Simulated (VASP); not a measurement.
Runs of VASP 6.6.1 on LaTe. Symmetry: Fm-3m, No. 225, cubic system. Conventional cell: a = 6.436 Å, b = 6.436 Å, c = 6.436 Å, α = 90.00°, β = 90.00°, γ = 90.00°. Around La (site symmetry m-3m) lie 6 Te at 3.22 Å. Te (site symmetry m-3m) is surrounded by 6 La at 3.22 Å. 

```tsv
task	level	cell	cutoff (eV)	smearing	gap on the mesh (eV)	pressure (GPa)	relaxed volume (Å³/atom)
relaxation of cell and atoms	optPBE-vdW	relaxed	600	fermi-dirac 0.05 eV	none	0.0	34.57
relaxation of cell and atoms	vdW-DF	relaxed	600	fermi-dirac 0.05 eV	none	0.0	35.78
relaxation of cell and atoms	BEEF-vdW	relaxed	600	fermi-dirac 0.05 eV	none	0.0	34.71
relaxation of cell and atoms	rev-vdW-DF2	relaxed	600	fermi-dirac 0.05 eV	none	0.0	33.50
relaxation of cell and atoms	optB86b-vdW	relaxed	600	fermi-dirac 0.05 eV	none	0.0	(a)
single point	PBE	as given	520	gaussian 0.013 eV	none	(b)	-
relaxation of cell and atoms	vdW-DF-cx	relaxed	600	fermi-dirac 0.05 eV	none	0.0	32.91
relaxation of cell and atoms	optB88-vdW	relaxed	600	fermi-dirac 0.05 eV	none	0.0	34.08
```

Alike in all rows: potentials or basis VASP PAW PBE potentials, release 64 (La, Te); no spin polarisation; k mesh 7 × 7 × 7.

Task: Estimate the missing entries.

Result: (a) 33.41; (b) 1.3.

Caveats: the PAW data sets were made with another functional, which shifts forces and pressure a little (some runs).

A k mesh can miss the band edges, and the runs leave out spin-orbit coupling on La, Te.

A gap of «none» marks a metal or a gap under the smearing width.

Time and hardware: 8 timed runs behind this (inputs of 2 atoms) took 39 s to 12 min of wall time each (median 4.6 min), on one MPI rank of Intel Xeon Platinum 8259CL (Skylake/Cascade Lake). Among them: PBE single point, 39 s; vdW-DF-cx cell relaxation, 3.8 min; BEEF-vdW cell relaxation, 4.5 min; vdW-DF cell relaxation, 4.6 min; optB88-vdW cell relaxation, 7.9 min; rev-vdW-DF2 cell relaxation, 12 min. This isn't a like-for-like benchmark. The hosts were shared with other jobs, which can slow a run.
